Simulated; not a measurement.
Input and command of a plane-wave DFT calculation:

```yaml
crystal:
  lattice:
    - [4.93589647, -4.03311208, 0.0]
    - [4.93589647, 4.03311208, 0.0]
    - [0.0, 0.0, 10.37057361]
  atoms:
    - { symbol: "Y", position: [0.37473516, 0.62526484, 0.25] }
    - { symbol: "Y", position: [0.62526484, 0.37473516, 0.75] }
    - { symbol: "Y", position: [0.7969304, 0.7969304, 0.5] }
    - { symbol: "Y", position: [0.7969304, 0.7969304, 0.0] }
    - { symbol: "Y", position: [0.2030696, 0.2030696, 0.5] }
    - { symbol: "Y", position: [0.2030696, 0.2030696, 0.0] }
    - { symbol: In, position: [0.99067588, 0.00932412, 0.25] }
    - { symbol: In, position: [0.00932412, 0.99067588, 0.75] }
    - { symbol: In, position: [0.69059462, 0.30940538, 0.04619101] }
    - { symbol: In, position: [0.30940538, 0.69059462, 0.95380899] }
    - { symbol: In, position: [0.69059462, 0.30940538, 0.45380899] }
    - { symbol: In, position: [0.30940538, 0.69059462, 0.54619101] }
    - { symbol: In, position: [0.49189775, 0.07692782, 0.25] }
    - { symbol: In, position: [0.07692782, 0.49189775, 0.75] }
    - { symbol: In, position: [0.50810225, 0.92307218, 0.75] }
    - { symbol: In, position: [0.92307218, 0.50810225, 0.25] }
basis:
  ecutwfc: 420
kpoints:
  mp_grid: { grid: [4, 4, 2] }
hamiltonian:
  xc: pbe
scf:
  occupations: { method: gaussian, width: 0.1 }
  lower_state_search: "off"
output:
  forces: true
  stress: true
  eigenvalues: true
```

```bash
dft run input.yaml --threads 4 --pin off --max-ram 10240MiB --backend cpu --events-out ev --progress --plain --runs-dir out
```

Processor: Intel(R) Xeon(R) 6975P-C (Granite Rapids), 4 threads, on a host shared with other jobs.

Q: Estimate time, memory and problem size.

A: About 5.2 s on 4 threads of Intel(R) Xeon(R) 6975P-C (Granite Rapids), with other jobs on the host, peak memory 1.6 GiB. It solves 118 bands at 14 k points (the mesh reduced by the symmetry that the task leaves, which can be less than the crystal's) with about 8087 plane waves, in 7 SCF iterations.
